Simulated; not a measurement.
# Hf$_{2}$H$_{2}$Pd: what changed settings do

The reference input for the program (plane-wave DFT with PAW):

```yaml
crystal:
  lattice:
    - [-1.620448, 1.620448, 6.030915]
    - [1.620448, -1.620448, 6.030915]
    - [1.620448, 1.620448, -6.030915]
  atoms:
    - { symbol: Hf, position: [0.641365, 0.641365, 0.0] }
    - { symbol: Hf, position: [0.358635, 0.358635, 0.0] }
    - { symbol: H, position: [0.75, 0.25, 0.5] }
    - { symbol: H, position: [0.25, 0.75, 0.5] }
    - { symbol: Pd, position: [0.0, 0.0, 0.0] }
basis:
  ecutwfc: 420
kpoints:
  mp_grid: { grid: [6, 6, 6] }
hamiltonian:
  xc: pbe
scf:
  occupations: { method: gaussian, width: 0.1 }
output:
  forces: true
  stress: true
  eigenvalues: true
```

Command:

```bash
dft run input.yaml --threads 1 --pin off --max-ram 1331MiB --backend cpu --events-out ev --progress --plain --runs-dir out
```

The run converges in 8 SCF iterations on 30 irreducible k-points: pressure 0.41 GPa, largest force 0.326 eV/Å, no gap.

Settings here are deliberately varied, not converged. Each trial's input is given as a difference from the reference's; energies are extrapolated to zero smearing where there is one, and pressure is positive in compression.

Trial 1:

```diff
-basis:
-  ecutwfc: 420
+basis: {}
 kpoints:
-  mp_grid: { grid: [6, 6, 6] }
+  mp_grid: { grid: [2, 7, 6] }
 hamiltonian:
+  pseudopotentials: { kind: nc }
 scf:
+  n_extra_bands: 0
+  max_iter: 70
```

The program refuses the input:

```text
Error: inconsistent input (scf.n_extra_bands, scf.occupations.method): n_bands = 36 leaves no empty band above the 36 bands per channel that the deck's 72 electrons occupy, and the occupations search for the Fermi level (a smearing at a finite width, or tetrahedra): a level found among occupied bands alone can fill a metal as an insulator …
```

Trial 2:

```diff
 kpoints:
-  mp_grid: { grid: [6, 6, 6] }
+  mp_grid: { grid: [4, 4, 1], shift: [0.25, 0.25, 0.25] }
 scf:
-  occupations: { method: gaussian, width: 0.1 }
+  occupations: { method: cold, width: 0.028 }
```

The run converges in 7 SCF iterations on 10 irreducible k-points: energy 15.8 meV per atom below the reference, pressure -0.08 GPa, largest force 0.209 eV/Å, no gap. It warns that the mesh lowers the symmetry.

Trial 3:

```diff
 kpoints:
-  mp_grid: { grid: [6, 6, 6] }
+  mp_grid: { grid: [2, 2, 2], shift: [0.6, 0.34, 0.6] }
 scf:
-  occupations: { method: gaussian, width: 0.1 }
+  occupations: { method: fermi_dirac, width: "100 K" }
```

The run converges in 9 SCF iterations on 8 irreducible k-points: energy 62.2 meV per atom above the reference, pressure 1.30 GPa, largest force 1.117 eV/Å, no gap. It warns that the mesh lowers the symmetry.

Trial 4:

```diff
 basis:
-  ecutwfc: 420
+  ecutwfc: 260
 hamiltonian:
+  hubbard: { sites: [{ species: Pd, l: d, u_eff: 0.67 }] }
+  dispersion: d3bj
 output:
-  stress: true
+  stress: false
```

The run converges in 12 SCF iterations on 30 irreducible k-points: largest force 0.458 eV/Å, no gap. It warns that the cutoff lies under the recommended one, 420 eV for these potentials; that the count of filled bands differs between k-points. Under a U the state reached may not be the lowest.

Trial 5:

```diff
 basis:
+  ecutrho_ratio: 5
 scf:
+  max_iter: 300
```

The run converges in 8 SCF iterations on 30 irreducible k-points: the reference's energy to 0.01 meV per atom, pressure 0.41 GPa, largest force 0.326 eV/Å, no gap.

Trial 6:

```diff
 kpoints:
-  mp_grid: { grid: [6, 6, 6] }
+  mp_grid: { grid: [2, 2, 2] }
```

The run converges in 8 SCF iterations on 4 irreducible k-points: energy 61.0 meV per atom above the reference, pressure 1.62 GPa, largest force 2.887 eV/Å, no gap.

Trial 7:

```diff
 basis:
-  ecutwfc: 420
+  ecutwfc: 400
 hamiltonian:
-  xc: pbe
+  xc: blyp
 scf:
-  occupations: { method: gaussian, width: 0.1 }
+  occupations: { method: fermi_dirac }
+  lower_state_search: true
+  max_iter: 99
```

The program refuses the input:

```text
Error: YAML parse error: error: line 20 column 3: unknown variant `true`, expected one of off, light, standard, full
```

Next try, with these keys changed back:

```diff
 scf:
-  lower_state_search: true
```

The run converges in 8 SCF iterations on 30 irreducible k-points: pressure 5.86 GPa, largest force 0.339 eV/Å, no gap. It warns that the cutoff lies under the recommended one, 420 eV for these potentials. Forces of BLYP on these PAW sets can be off by 10 %.

Trial 8 (origin moved):

```diff
 crystal:
   atoms:
-    - { symbol: Hf, position: [0.641365, 0.641365, 0.0] }
-    - { symbol: Hf, position: [0.358635, 0.358635, 0.0] }
-    - { symbol: H, position: [0.75, 0.25, 0.5] }
-    - { symbol: H, position: [0.25, 0.75, 0.5] }
-    - { symbol: Pd, position: [0.0, 0.0, 0.0] }
+    - { symbol: Hf, position: [0.777365, 0.828365, 0.452] }
+    - { symbol: Hf, position: [0.494635, 0.545635, 0.452] }
+    - { symbol: H, position: [0.886, 0.437, 0.952] }
+    - { symbol: H, position: [0.386, 0.937, 0.952] }
+    - { symbol: Pd, position: [0.136, 0.187, 0.452] }
 kpoints:
-  mp_grid: { grid: [6, 6, 6] }
+  mp_grid: { grid: [2, 2, 2], shift: [0, 0, 0.5] }
 scf:
+  mixing: { beta: 0.054 }
+  initial_density: { chi_scale: 0, normalization: atom }
+  max_iter: 97
```

The run converges in 11 SCF iterations on 3 irreducible k-points: energy 74.0 meV per atom above the reference, pressure 1.30 GPa, largest force 2.723 eV/Å, no gap. It warns that the mesh lowers the symmetry.

Wall-clock times with 5 atoms in the input, where recorded: PBE single point (6 runs), 2.5 to 9.1 s each; BLYP single point, 8.7 s; PBE+D3(BJ)+U single point, 9.1 s. They ran on one thread (processor not recorded). The times give a sense of scale, and aren't a controlled comparison. The program was a development build.
